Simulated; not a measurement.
# FeAsS (P2_1/c) from LDA to hybrids

All numbers come from a plane-wave code. The values are computed, spin-unpolarised, and not measurements.

The cell is FeAsS (P2_1/c) from a database of computed structures; cell and atoms were relaxed with r2SCAN. It is monoclinic, P2_1/c (No. 14); conventional cell a = 5.697 Å, b = 5.643 Å, c = 5.715 Å, β = 111.7°, 14.22 Å³ an atom. Fe has 3 S at 2.18–2.21 Å and 3 As at 2.37–2.40 Å; As has 1 S at 2.37 Å and 3 Fe at 2.37–2.40 Å; S has 3 Fe at 2.18–2.21 Å and 1 As at 2.37 Å.

```
Fe As S
1.0
     5.69729    0.00000   -0.00230
     0.00000    5.64299    0.00000
    -2.11291    0.00000    5.30989
Fe As S
4 4 4
Direct
  0.71263 0.50869 0.20376
  0.28737 0.49131 0.79624
  0.28737 0.00869 0.29624
  0.71263 0.99131 0.70376
  0.14725 0.63041 0.37122
  0.85275 0.13041 0.12878
  0.14725 0.86959 0.87122
  0.85275 0.36959 0.62878
  0.34770 0.13032 0.67764
  0.65230 0.63032 0.82236
  0.34770 0.36968 0.17764
  0.65230 0.86968 0.32236
```

Band edges at fixed r2SCAN geometry:
```
   level  k mesh  gap (eV)      kind  edges  least direct gap (eV)        rough cost
     LDA   6×4×6      0.70  indirect  D → Γ                   0.87   80 core-seconds
     PBE   6×4×6      0.71  indirect  D → Γ                   0.88  2.4 core-minutes
  r2SCAN   6×4×6      0.83  indirect  D → Γ                   1.00    4 core-minutes
DDH-PBE0   4×4×4      0.96  indirect  D → Γ                   1.14   30 core-minutes
```
PBE: smearing of 0.02 eV; the others have fixed occupations.
Wave cutoffs: 420 eV, 500 eV (r2SCAN).
Costs come from shared machines and give only the order; PBE's includes the band path. The runs had 4 threads of AMD EPYC 7R43 64-Core Processor (Zen 3) (shared host).

With r2SCAN the valence top lies at D and the conduction bottom at Γ, 0.83 eV higher; the smallest vertical gap, at Γ, is 1.00 eV.

All these functionals give a gap of the same kind, indirect.

The runs are scalar-relativistic, without spin-orbit coupling.

The meshes of the hybrids are coarse, so their gaps aren't converged to the digits shown.
